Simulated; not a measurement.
**SrFeO2: levels along high-symmetry lines**

```yaml
crystal:
  lattice:
    - [3.99107, 0.00000, 0.00000]
    - [0.00000, 3.99107, 0.00000]
    - [0.00000, 0.00000, 3.47481]
  atoms:
    - { symbol: Sr, position: [0.50000, 0.50000, 0.50000] }
    - { symbol: Fe, position: [0.00000, 0.00000, 0.00000] }
    - { symbol: O, position: [0.50000, 0.00000, 0.00000] }
    - { symbol: O, position: [0.00000, 0.50000, 0.00000] }
```

Atoms are numbered in the order listed.

The cell comes from COD entry 4124111, which wasn't checked; take it as a given geometry.

Semilocal functionals without U often leave such compounds metallic or with too small a gap, and the real magnetic order may differ.

Other magnetic orders may lie lower; this is the state that the run reached.

All numbers below come from DFT, PBE, all-electron LAPW, scalar-relativistic.

Numerical set-up: a Γ-centred 8×8×10 k mesh, Fermi–Dirac smearing of 0.08 eV, basis error target 1 meV/atom, spin-polarised from start moments Fe2 3 μB, ending with a cell moment of 3.29 μB.

Points in fractions of the reciprocal vectors of this cell: Γ (0, 0, 0), X (0, 0.5, 0), M (0.5, 0.5, 0), Z (0, 0, 0.5), R (0, 0.5, 0.5), A (0.5, 0.5, 0.5). The path joins them by straight lines in the order Γ–X–M–Γ–Z–R–A–Z–X; legs that retrace an earlier one aren't tabulated. Energies are in eV from the Fermi level.

Problem. Metal or insulator at this level of theory?

Solution. No gap opens: metallic or semimetallic.

Problem. Tabulate bands 28 to 35 of the spin-up channel, counted from the lowest band of the run, along the path.

Solution. 
```
k (1/Å)  point  band 28  band 29  band 30  band 31  band 32  band 33  band 34  band 35
   0.00      Γ    -3.06    -2.87    -2.55    -2.55    -2.32     0.95     3.53     4.72
   0.20           -3.05    -3.03    -2.45    -2.35    -1.85     1.26     3.78     4.82
   0.39           -3.27    -3.05    -2.00    -1.94    -1.44     2.03     4.36     4.95
   0.59           -3.18    -3.04    -1.73    -1.56    -1.21     2.89     4.66     5.11
   0.79      X    -3.15    -3.03    -1.64    -1.42    -1.14     3.35     4.49     5.31
   0.98           -3.17    -2.68    -1.70    -1.44    -0.55     3.61     4.44     5.48
   1.18           -2.85    -2.14    -1.84    -1.50     0.53     4.33     4.39     5.93
   1.38           -2.39    -1.94    -1.73    -1.56     1.36     4.39     5.27     6.48
   1.57      M    -2.28    -1.92    -1.57    -1.57     1.66     4.40     5.81     6.79
   1.85           -2.43    -2.02    -1.76    -1.66     1.12     4.21     4.97     6.21
   2.13           -2.76    -2.27    -2.20    -1.93    -0.07     2.78     4.81     5.44
   2.41           -2.90    -2.70    -2.53    -2.37    -1.37     1.51     4.00     4.94
   2.69      Γ    -3.06    -2.87    -2.55    -2.55    -2.32     0.95     3.53     4.72
   2.91           -3.09    -2.96    -2.60    -2.60    -2.32     1.21     3.98     5.09
   3.14           -3.17    -2.72    -2.72    -2.60    -2.31     1.87     5.19     5.96
   3.37           -3.22    -2.82    -2.82    -2.33    -2.31     2.71     6.04     6.66
   3.59      Z    -3.23    -2.86    -2.86    -2.31    -2.22     3.25     5.60     6.72
   3.79           -3.25    -2.96    -2.63    -2.24    -1.69     3.24     5.81     6.44
   3.99           -3.29    -2.45    -2.28    -2.24    -1.06     3.19     5.93     6.20
   4.18           -3.27    -2.24    -2.03    -1.99    -0.72     3.09     5.55     6.24
   4.38      R    -3.17    -2.24    -1.93    -1.81    -0.62     3.02     5.42     6.17
   4.58           -2.96    -2.05    -1.87    -1.78    -0.22     2.41     6.09     6.18
   4.77           -2.38    -1.88    -1.71    -1.70     0.65     1.45     5.89     6.77
   4.97           -1.83    -1.82    -1.61    -1.55     0.64     1.39     5.68     5.92
   5.17      A    -1.80    -1.56    -1.56    -1.49     0.28     1.68     5.59     5.59
   5.44           -1.97    -1.84    -1.75    -1.62     0.95     1.15     5.82     6.14
   5.72           -2.60    -2.25    -2.14    -1.82    -0.01     2.28     6.13     6.21
   6.00           -3.07    -2.87    -2.65    -2.01    -1.33     3.16     5.97     6.18
   6.28      Z    -3.23    -2.86    -2.86    -2.31    -2.22     3.25     5.60     6.72
   6.58           -3.22    -2.92    -2.60    -2.32    -1.72     2.82     6.14     6.38
   6.88           -3.16    -2.65    -2.21    -2.17    -1.29     2.70     5.49     5.82
   7.18           -3.07    -2.99    -1.79    -1.65    -1.17     3.15     4.76     5.43
   7.48      X    -3.15    -3.03    -1.64    -1.42    -1.14     3.35     4.49     5.31
```

The run behind this (4 atoms in its input) took 1.7 min (wall time) on one thread (processor not recorded). The program was a development build.
